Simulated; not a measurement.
Crystal: In2Te3.

```xyz
5
Lattice="-2.2371 6.7068 3.2244 2.2371 -6.7068 3.2244 2.2371 6.7068 -3.2244" Properties=species:S:1:pos:R:3 pbc="T T T"
Te    0.0000    4.6619    0.1511
Te    0.0000    0.0000    6.2758
Te    0.0000    8.7517    0.1511
In    2.2371    4.5431   -1.6763
In    0.0000    2.1637    1.5480
```

The cell is a database's computed one.

Base run:

```yaml
Program: an electronic-structure code
Functional: PBE
Potentials_or_basis: built-in PAW
Cutoff: "420 eV (not typed: the program's choice for these potentials)"
k_mesh: 7 × 7 × 7
Occupations: fermi-dirac, width 0.05 eV
Spin: no spin polarisation
```

Its results: band gap on the k mesh 0.13 eV, indirect (least direct gap 0.20 eV); pressure 0.0 GPa; largest force 0.060 eV/Å.

Task: The run is repeated on the same cell with these changes: functional from PBE to LDA. What comes out?

Result: Band gap on the k mesh none (metal or under the smearing width); pressure -3.0 GPa; largest force 0.223 eV/Å.

LDA binds more tightly than PBE, so the same cell stands under less pressure.

Caveats: spin-orbit coupling is left out, which moves the levels of the heavy elements; the PAW data sets come from PBE, with cores solved anew for the run's functional, which leaves a small shift of forces and pressure (some runs).

Wall time of the runs with 5 atoms in the input: PBE band structure, 53 s on 2 threads of Intel Xeon Platinum 8259CL (Skylake/Cascade Lake); LDA band structure, 2.1 min on one thread of Intel Xeon at 2.3 GHz. Each time covers all that its run computed. The hosts were shared, and the program was a development build.
